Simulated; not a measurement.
Theory: DFT PBE, scalar-relativistic, plane waves, PAW. Settings: cutoff 420 eV, Γ-centred meshes spaced at most about 0.3 Å⁻¹, and about 0.25 Å⁻¹ or finer for metals (2π included), Gaussian smearing. No spin polarisation.

Temperature and zero-point effects are left out.

Two forms of In3Rh were relaxed alike.

A.

```cif
data_structure
_symmetry_space_group_name_H-M 'Pm-3m'
_symmetry_Int_Tables_number 221
_cell_length_a 4.3530
_cell_length_b 4.3530
_cell_length_c 4.3530
_cell_angle_alpha 90.000
_cell_angle_beta 90.000
_cell_angle_gamma 90.000
_cell_volume 82.48
loop_
_atom_site_label
_atom_site_type_symbol
_atom_site_symmetry_multiplicity
_atom_site_Wyckoff_symbol
_atom_site_fract_x
_atom_site_fract_y
_atom_site_fract_z
_atom_site_occupancy
In1 In 3 c 0.00000 0.50000 0.50000 1
Rh1 Rh 1 a 0.00000 0.00000 0.00000 1
```

B.

```cif
data_structure
_symmetry_space_group_name_H-M 'Pm-3m'
_symmetry_Int_Tables_number 221
_cell_length_a 5.1761
_cell_length_b 5.1761
_cell_length_c 5.1761
_cell_angle_alpha 90.000
_cell_angle_beta 90.000
_cell_angle_gamma 90.000
_cell_volume 138.68
loop_
_atom_site_label
_atom_site_type_symbol
_atom_site_symmetry_multiplicity
_atom_site_Wyckoff_symbol
_atom_site_fract_x
_atom_site_fract_y
_atom_site_fract_z
_atom_site_occupancy
In1 In 3 d 0.50000 0.00000 0.00000 1
Rh1 Rh 1 a 0.00000 0.00000 0.00000 1
```

Question: Which form is favoured at zero pressure, and by what margin per atom?

Answer: B is lower, by 221 meV/atom. A has the Cu3Au (L1_2) type, space group Pm-3m (No. 221), 20.6 Å³/atom and no gap on its mesh; B has the ReO3 type, space group Pm-3m (No. 221), 34.7 Å³/atom and no gap. Counting all near atoms (those within 1.25 times the shortest distance at each site), A has In 12, Rh 12 and B has In 2, Rh 6. The lower one is the more open, so pressure narrows the difference. Both come from invented guesses. The lowest form computed isn't among them: it has space group P4_2/mnm (No. 136), 22.9 Å³/atom, is reached from a Materials Project cell and lies 139 meV/atom below the best shown.

Cells relaxed within their symmetry can be saddle points. Some candidate types were left out of the draw beforehand, so a known form may be missing.
